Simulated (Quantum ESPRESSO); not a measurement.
# TiTeSe in Quantum ESPRESSO: work function with PBEsol

Aim: the work function of TiTeSe with PBEsol.

Everything below comes from runs of Quantum ESPRESSO 7.5. Logs are shortened: lines on timing, memory, paths and dates and some standing lists are left out, and cuts for length are marked.

## Step 1: The slab as given

The cell holds a slab with vacuum, 6 atoms: a = 3.685 Å, b = 3.685 Å, c = 24.833 Å, α = 90.00°, β = 90.00°, γ = 120.00°.

## Step 2: Work function, PBEsol

pw.in reads:

```
&CONTROL
  calculation = 'scf'
  prefix = 'pwscf'
  outdir = './tmp'
  pseudo_dir = './pseudo'
  tprnfor = .true.
  disk_io = 'low'
  tefield = .true.
  dipfield = .true.
/
&SYSTEM
  ibrav = 0
  celldm(1) = 8
  nat = 6
  ntyp = 3
  ecutwfc = 40
  ecutrho = 200
  nbnd = 33
  occupations = 'smearing'
  smearing = 'gaussian'
  degauss = 0.00734986
  edir = 3
  emaxpos = 0.9798
  eopreg = 0.0403
  eamp = 0
/
&ELECTRONS
  conv_thr = 6d-09
  electron_maxstep = 150
  mixing_beta = 0.3
  mixing_mode = 'local-TF'
  tqr = .true.
/
ATOMIC_SPECIES
Se    78.9710 se_pbesol_v1.uspp.F.UPF
Ti    47.8670 ti_pbesol_v1.4.uspp.F.UPF
Te   127.6000 te_pbesol_v1.uspp.F.UPF
CELL_PARAMETERS alat
  0.8704853108839  -0.0000000000000   0.0000000000000
 -0.4352426554503   0.7538623928515   0.0000000000000
  0.0000000000000   0.0000000000000   5.8659541046400
ATOMIC_POSITIONS crystal
Se     0.3333333300    0.6666666600    0.3020170650
Ti     0.0000000000    0.0000000000    0.3578826175
Te     0.6666666700    0.3333333400    0.4308085478
Se     0.3333333300    0.6666666600    0.5691914522
Ti     0.0000000000    0.0000000000    0.6250570048
Te     0.6666666700    0.3333333400    0.6979829350
K_POINTS automatic
8 8 1 0 0 0
```

pp_density.in reads:

```
&INPUTPP
  prefix = 'pwscf'
  outdir = './tmp'
  filplot = 'density.dat'
  plot_num = 0
/
&PLOT
  nfile = 1
  filepp(1) = 'density.dat'
  iflag = 3
  output_format = 6
  fileout = 'density.cube'
/
```

pp_potential.in reads:

```
&INPUTPP
  prefix = 'pwscf'
  outdir = './tmp'
  filplot = 'potential.dat'
  plot_num = 11
/
&PLOT
  nfile = 1
  filepp(1) = 'potential.dat'
  iflag = 3
  output_format = 6
  fileout = 'potential.cube'
/
```

Potentials or basis: GBRV 1.5 PBEsol.

Run with:

```
$ OMP_NUM_THREADS=1 mpirun -n 2 pw.x -nk 2 -in pw.in > pw.out
$ OMP_NUM_THREADS=1 mpirun -n 1 pp.x -in pp_density.in > pp_density.out
$ OMP_NUM_THREADS=1 mpirun -n 1 pp.x -in pp_potential.in > pp_potential.out
```

pw.out:

```text
This program is part of the open-source Quantum ESPRESSO suite
     for quantum simulation of materials; please cite
         "P. Giannozzi et al., J. Phys.:Condens. Matter 21 395502 (2009);
         "P. Giannozzi et al., J. Phys.:Condens. Matter 29 465901 (2017);
         "P. Giannozzi et al., J. Chem. Phys. 152 154105 (2020);
     in publications or presentations arising from this work. More details at

     Presently no symmetry can be used with electric field

     K-points division:     npool     =       2
     Subspace diagonalization in iterative solution of the eigenvalue problem:
     a serial algorithm will be used

     G-vector sticks info
     --------------------
     sticks:   dense  smooth     PW     G-vecs:    dense   smooth      PW
     Sum         673     535    169                94255    67167   12383

     Using Slab Decomposition

     bravais-lattice index     =            0
     lattice parameter (alat)  =       8.0000  a.u.
     unit-cell volume          =    1970.8889 (a.u.)^3
     number of atoms/cell      =            6
     number of atomic types    =            3
     number of electrons       =        48.00
     number of Kohn-Sham states=           33
     kinetic-energy cutoff     =      40.0000  Ry
     charge density cutoff     =     200.0000  Ry
     scf convergence threshold =      6.0E-09
     mixing beta               =       0.3000
     number of iterations used =            8  local-TF  mixing
     Exchange-correlation= SLA  PW   PSX  PSC
                           (   1   4  10   8   0   0   0)

     celldm(1)=   8.000000  celldm(2)=   0.000000  celldm(3)=   0.000000
     celldm(4)=   0.000000  celldm(5)=   0.000000  celldm(6)=   0.000000

     crystal axes: (cart. coord. in units of alat)
               a(1) = (   0.870485  -0.000000   0.000000 )
               a(2) = (  -0.435243   0.753862   0.000000 )
               a(3) = (   0.000000   0.000000   5.865954 )

     reciprocal axes: (cart. coord. in units 2 pi/alat)
               b(1) = (  1.148784  0.663251 -0.000000 )
               b(2) = (  0.000000  1.326502 -0.000000 )
               b(3) = ( -0.000000 -0.000000  0.170475 )

     PseudoPot. # 1 for Se read from file:
     se_pbesol_v1.uspp.F.UPF
     Pseudo is Ultrasoft + core correction, Zval =  6.0
     Generated by new atomic code, or converted to UPF format
     Using radial grid of  877 points,  6 beta functions with:
                l(1) =   0
                l(2) =   0
                l(3) =   1
                l(4) =   1
                l(5) =   2
                l(6) =   2
     Q(r) pseudized with  8 coefficients,  rinner =    1.300   1.300   1.300
                                                       1.300   1.300

     PseudoPot. # 2 for Ti read from file:
     ti_pbesol_v1.4.uspp.F.UPF
[... 36 lines left out ...]
         2        Ti     tau(   2) = (   0.0000000   0.0000000   2.0993230  )
         3        Te     tau(   3) = (   0.4352427   0.2512875   2.5271032  )
         4        Se     tau(   4) = (  -0.0000000   0.5025749   3.3388509  )
         5        Ti     tau(   5) = (   0.0000000   0.0000000   3.6665557  )
         6        Te     tau(   6) = (   0.4352427   0.2512875   4.0943359  )

     number of k points=    34  Gaussian smearing, width (Ry)=  0.0073
                       cart. coord. in units 2pi/alat
        k(    1) = (   0.0000000   0.0000000   0.0000000), wk =   0.0312500
        k(    2) = (   0.0000000   0.1658128   0.0000000), wk =   0.0625000
        k(    3) = (   0.0000000   0.3316255   0.0000000), wk =   0.0625000
        k(    4) = (   0.0000000   0.4974383   0.0000000), wk =   0.0625000
        k(    5) = (   0.0000000  -0.6632510   0.0000000), wk =   0.0312500
        k(    6) = (   0.1435981   0.0829064   0.0000000), wk =   0.0625000
[... 26 lines left out ...]
        k(   33) = (  -0.5743922   0.1658128   0.0000000), wk =   0.0625000
        k(   34) = (  -0.5743922  -0.9948765   0.0000000), wk =   0.0312500

     Dense  grid:    94255 G-vectors     FFT dimensions: (  32,  32, 216)

     Smooth grid:    67167 G-vectors     FFT dimensions: (  30,  30, 192)
     Real space treatment of Q(r)

     Check: negative core charge=   -0.000001

     Initializing real-space augmentation for DENSE grid
     Message from routine real_space_q:
     integrated real space q too different from target q
     Largest difference:   0.000665 for atom type # 2

     Initial potential from superposition of free atoms

     starting charge      45.9994, renormalised to      48.0000

     negative rho (up, down):  5.948E-03 0.000E+00

     Adding external electric field

     Computed dipole along edir(3) :
        Dipole               -0.4168 Ry au,         -1.0593 Debye
        Dipole field         -0.0027 Ry au,

        Potential amp.        0.2393 Ry
        Total length         45.0364 bohr

     Starting wfcs are   36 randomized atomic wfcs

     Self-consistent Calculation

     iteration #  1     ecut=    40.00 Ry     beta= 0.30
     Davidson diagonalization with overlap
     ethr =  1.00E-02,  avg # of iterations =  2.0

     negative rho (up, down):  3.949E-03 0.000E+00
[... 511 lines left out ...]
        Potential amp.       -0.0085 Ry
        Total length         45.0364 bohr

     End of self-consistent calculation

          k = 0.0000 0.0000 0.0000 (  8285 PWs)   bands (ev):

   -56.0301 -56.0180 -32.3686 -32.3686 -32.3615 -32.3615 -32.3509 -32.3324
   -12.0546 -11.9806 -10.2923 -10.1945  -3.3749  -2.8060  -0.9740  -0.9740
    -0.9510  -0.9510  -0.5675   0.3737   1.7048   1.7048   1.7098   1.7098
     2.1902   2.2047   2.2047   2.2599   2.2599   2.3982   4.7600   4.7605
     4.8540
[... 243 lines left out ...]
   -56.0257 -56.0136 -32.4160 -32.4090 -32.3931 -32.3861 -32.3386 -32.3200
   -11.1978 -11.1411  -9.0396  -9.0148  -2.9225  -2.8390  -2.6641  -2.5224
    -1.7031  -1.6628  -1.4330  -1.2354  -0.9151  -0.7886  -0.3251  -0.3087
     2.0742   2.0894   2.4385   2.5904   2.6424   2.6709   3.5350   3.6542
     4.4339

          k =-0.5744 0.1658 0.0000 (  8453 PWs)   bands (ev):

   -56.0257 -56.0136 -32.4224 -32.4155 -32.3867 -32.3796 -32.3386 -32.3200
   -11.1930 -11.1364  -9.0290  -9.0038  -3.4010  -3.3586  -2.7413  -2.5396
    -1.4635  -1.3118  -1.2457  -1.1207  -0.6019  -0.3195  -0.2767  -0.2051
     1.7640   1.8866   2.5243   2.5591   2.6924   2.7451   3.8482   3.9377
     4.3860

          k =-0.5744-0.9949 0.0000 (  8416 PWs)   bands (ev):

   -56.0257 -56.0136 -32.4271 -32.4202 -32.3820 -32.3750 -32.3385 -32.3200
   -11.1882 -11.1317  -9.0183  -8.9926  -3.6859  -3.6567  -2.8558  -2.6326
    -1.3168  -1.1867  -1.0743  -1.0282  -0.6675  -0.2859   0.4799   0.5581
     1.3430   1.4251   2.4985   2.5017   2.7620   2.7782   4.2542   4.4160
     4.5842

     the Fermi energy is     1.3615 ev

!    total energy              =    -378.16708178 Ry
     estimated scf accuracy    <          1.9E-09 Ry
     smearing contrib. (-TS)   =      -0.00092744 Ry
     internal energy E=F+TS    =    -378.16615434 Ry

     The total energy is F=E-TS. E is the sum of the following terms:
     one-electron contribution =   -1553.89605672 Ry
     hartree contribution      =     781.43443259 Ry
     xc contribution           =    -123.23218026 Ry
     ewald contribution        =     517.52764865 Ry
     electric field correction =       0.00000139 Ry

     convergence has been achieved in  29 iterations

     negative rho (up, down):  5.337E-03 0.000E+00

     Forces acting on atoms (cartesian axes, Ry/au):

     atom    1 type  1   force =    -0.00000002    0.00000001    0.00745404
     atom    2 type  2   force =     0.00000002   -0.00000002   -0.00537798
     atom    3 type  3   force =     0.00000001    0.00000001    0.00005396
     atom    4 type  1   force =     0.00000001    0.00000001    0.00481697
     atom    5 type  2   force =     0.00000000   -0.00000001   -0.00480794
     atom    6 type  3   force =    -0.00000002   -0.00000000   -0.00213904

     Total force =     0.011635     Total SCF correction =     0.000145

=------------------------------------------------------------------------------=
   JOB DONE.
=------------------------------------------------------------------------------=
```

pp_density.out:

```text
This program is part of the open-source Quantum ESPRESSO suite
     for quantum simulation of materials; please cite
         "P. Giannozzi et al., J. Phys.:Condens. Matter 21 395502 (2009);
         "P. Giannozzi et al., J. Phys.:Condens. Matter 29 465901 (2017);
         "P. Giannozzi et al., J. Chem. Phys. 152 154105 (2020);
     in publications or presentations arising from this work. More details at

[... 33 lines left out ...]
     Writing data to file  density.dat
     Reading data from file  density.dat

     Writing data to be plotted to file density.cube
     Plot Type: 3D                     Output format: Gaussian cube

=------------------------------------------------------------------------------=
   JOB DONE.
=------------------------------------------------------------------------------=
```

pp_potential.out:

```text
This program is part of the open-source Quantum ESPRESSO suite
     for quantum simulation of materials; please cite
         "P. Giannozzi et al., J. Phys.:Condens. Matter 21 395502 (2009);
         "P. Giannozzi et al., J. Phys.:Condens. Matter 29 465901 (2017);
         "P. Giannozzi et al., J. Chem. Phys. 152 154105 (2020);
     in publications or presentations arising from this work. More details at

[... 42 lines left out ...]
     Writing data to file  potential.dat
     Reading data from file  potential.dat

     Writing data to be plotted to file potential.cube
     Plot Type: 3D                     Output format: Gaussian cube

=------------------------------------------------------------------------------=
   JOB DONE.
=------------------------------------------------------------------------------=
```

It took 1.8 min on 2 MPI ranks of AMD EPYC 9R45 (Zen 5), shared host; peak memory 0.5 GiB.

Results:

* Free energy: -5145.2253 eV
* Largest force: 0.192 eV/Å
* Band gap on the k mesh: none (metal or under the smearing width)
* Dipole across the slab: 0.04 D
* Work function of the upper face: 5.01 eV
* Work function of the lower face: 5.13 eV

Forces on the atoms (eV/Å):
```
Se   0.000  0.000  0.192
Ti   0.000  0.000 -0.138
Te   0.000  0.000  0.001
Se   0.000  0.000  0.124
Ti   0.000  0.000 -0.124
Te   0.000  0.000 -0.055
```

Caveat: real space augmentation costs some meV and hundredths of eV per Å.
